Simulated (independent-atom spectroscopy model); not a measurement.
**Ion backscattering of CsSn₂Br₅**

Material: CsSn₂Br₅, density 4.651 g/cm³ (from a cell in the Crystallography Open Database). Simulated ion backscattering from a thin film (Rutherford cross sections with L'Ecuyer screening, mean atomic weights, no energy loss or resonances); ideal resolution, and atoms about as light as the ion give no peak.

Input settings:

```yaml
task: "rbs"
elements: ["Cs", "Sn", "Br"]
counts: [1, 2, 5]
density: 4.651   # g/cm^3
ion: "He"
ion_energy: 1.0   # MeV
scattering_angle: 165   # deg
```

Conditions: 1 MeV ⁴He ions, scattering angle 165°.

| energy (keV) | assignment | relative intensity | kinematic factor | cross section (b/sr) |
| --- | --- | --- | --- | --- |
| 821 | Br | 100.0 | 0.8211 | 6.46 |
| 876 | Sn | 81.3 | 0.8758 | 13.1 |
| 888 | Cs | 49.1 | 0.8883 | 15.9 |

Question: How do the shares of the listed intensity compare with the atomic fractions?

Answer: Br: 43.4 % of the intensity, 62.5 % of the atoms; Sn: 35.3 % of the intensity, 25.0 % of the atoms; Cs: 21.3 % of the intensity, 12.5 % of the atoms. The Rutherford cross section grows roughly as Z².
